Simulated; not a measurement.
# Calculated field gradients at the nuclei for MgRh2O4

The cell is a Materials Project structure (computed, not necessarily an observed phase), taken as it stands.

```
CELL_PARAMETERS angstrom
0.00000 4.27790 4.27790
4.27790 0.00000 4.27790
4.27790 4.27790 0.00000
ATOMIC_POSITIONS crystal
Mg 0.75000 0.75000 0.75000
Mg 0.50000 0.50000 0.50000
Rh 0.12500 0.12500 0.62500
Rh 0.12500 0.62500 0.12500
Rh 0.62500 0.12500 0.12500
Rh 0.12500 0.12500 0.12500
O 0.88504 0.34487 0.88504
O 0.36496 0.36496 0.90513
O 0.36496 0.36496 0.36496
O 0.90513 0.36496 0.36496
O 0.88504 0.88504 0.88504
O 0.34487 0.88504 0.88504
O 0.36496 0.90513 0.36496
O 0.88504 0.88504 0.34487
```

Sites (sets of like atoms) are named by element and the number of their first atom in this list.

Method: Kohn–Sham DFT, PBE, plane waves and PAW, scalar-relativistic, 420 eV cutoff, Γ-centred 4×4×4 k-points, Fermi–Dirac smearing 0.02 eV.

V_zz is the principal component of the electric field gradient with the largest magnitude, η = (V_xx − V_yy)/V_zz and C_Q = eQV_zz/h. Directions are in the Cartesian axes of the cell vectors above, for the atom listed; none is given where the gradient is under 0.02 or η is above 0.95.

```
site  first atom                     first shell  V_zz (10²¹ V/m²)     η  direction of V_zz (x, y, z)
  Mg           1                   4 O at 2.00 Å              0.00     –                            –
  Rh           3                   6 O at 2.06 Å             -2.91  0.00             -0.58 -0.58 0.58
   O           7  1 Mg at 2.00 Å, 3 Rh at 2.06 Å             -1.91  0.00              0.58 -0.58 0.58
```

An axis of threefold or higher order runs through Rh and O, so V_zz lies along it and η is zero. Mg sits on a cubic site, where every gradient vanishes.

Without spin–orbit coupling (the program notes it for Rh) the gradients can shift by some per cent, and by up to a factor of two, as the program warns. With these PAW files V_zz is typically within 2 to 3 % of all-electron values, but misses above 10 % occur on Rh.

The run took 5.5 s of wall time (5.5 s of CPU time) and 0.58 GiB at its peak, on 1 thread of Intel Xeon Platinum 8488C (Sapphire Rapids) (x86_64; 4 cores open to the job, memory cap 2.5 GiB, no GPU), a shared host with a load of 0.5 a core.
